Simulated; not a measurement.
SiO2: ideal shear of a crystal plane

These are results of DFT PBE, scalar-relativistic, plane waves, PAW, not measurements. Settings: plane waves to 420 eV, k-mesh 5×5×2 (Γ-centred), Gaussian smearing 0.05 eV. No spin polarisation. Energies are free energies at this smearing, counted from the undisturbed cell; pressure is positive in compression.

The undisturbed cell (relaxed at this level; this form isn't the usual structure):

```yaml
crystal:
  lattice:
    - [-5.10538, 0.00000, 0.00000]
    - [-2.55269, -4.42139, 0.00000]
    - [0.00000, 0.00000, 11.17009]
  atoms:
    - { symbol: Si, position: [0.50000, 0.50000, 0.79167] }
    - { symbol: Si, position: [0.50000, 0.50000, 0.29167] }
    - { symbol: Si, position: [0.00000, 0.50000, 0.95833] }
    - { symbol: Si, position: [0.00000, 0.50000, 0.45833] }
    - { symbol: Si, position: [0.50000, 0.00000, 0.62500] }
    - { symbol: Si, position: [0.50000, 0.00000, 0.12500] }
    - { symbol: O, position: [0.20802, 0.20802, 0.04167] }
    - { symbol: O, position: [0.20802, 0.20802, 0.54167] }
    - { symbol: O, position: [0.79198, 0.41604, 0.87500] }
    - { symbol: O, position: [0.79198, 0.41604, 0.37500] }
    - { symbol: O, position: [0.41604, 0.79198, 0.70833] }
    - { symbol: O, position: [0.41604, 0.79198, 0.20833] }
    - { symbol: O, position: [0.79198, 0.79198, 0.04167] }
    - { symbol: O, position: [0.79198, 0.79198, 0.54167] }
    - { symbol: O, position: [0.20802, 0.58396, 0.87500] }
    - { symbol: O, position: [0.20802, 0.58396, 0.37500] }
    - { symbol: O, position: [0.58396, 0.20802, 0.70833] }
    - { symbol: O, position: [0.58396, 0.20802, 0.20833] }
```

The cut lies on the cell's a–b face, a (0 0 1) plane (indices in the standard cell, whose axes needn't be the Cartesian ones shown) of area 22.57 Å², between layers 0.93 Å apart. Vector c is tilted by f times 1·a + 0·b (length 5.105 Å) with the atoms' Cartesian places fixed: one unrelaxed fault a cell. The traction is dγ/du, the slope of γ against the slip u in Å. Some rows repeat others by symmetry and weren't run.

| f | γ (mJ/m²) | traction (GPa) |
| --- | --- | --- |
| 0.0000 | 0 | 0.0 |
| 0.1000 | 840 | 31.5 |
| 0.2000 | 2964 | 48.2 |
| 0.3000 | 5275 | 37.6 |
| 0.4000 | 6578 | 14.4 |
| 0.5000 | 6917 | 0.0 |
| 0.6000 | 6578 | -14.4 |
| 0.7000 | 5275 | -37.6 |
| 0.8000 | 2964 | -48.2 |
| 0.9000 | 840 | -31.5 |

Task: Read off the first barrier and the stress needed to climb it, and compare with Frenkel's sinusoid.

Result: The first sampled maximum lies at f = 0.500, a slip of 2.55 Å, with γ ≈ 6917 mJ/m², which stands in for the unstable fault energy γ_us, and the steepest sampled slope before it is 48.2 GPa. A sinusoid γ = γ_us sin²(πu/λ) with its maximum there has λ = 5.11 Å and a largest slope πγ_us/λ = 42.6 GPa (1 mJ/m² per Å = 0.01 GPa).

Task: Is there a metastable fault on this line?

Result: Apart from points where γ returns to about zero, no local minimum shows among the samples, so at this sampling the line offers no fault for a dislocation to split on; a fault can still lie off the line.

The cut is rigid; relaxing the faces lowers these energies and usually the stresses.

The gap closes along the scan, which can put kinks into the curve.

Cost: 6 runs of about 2.9 core-minutes in all, on AMD EPYC 7B13 (Zen 3) (shared hosts).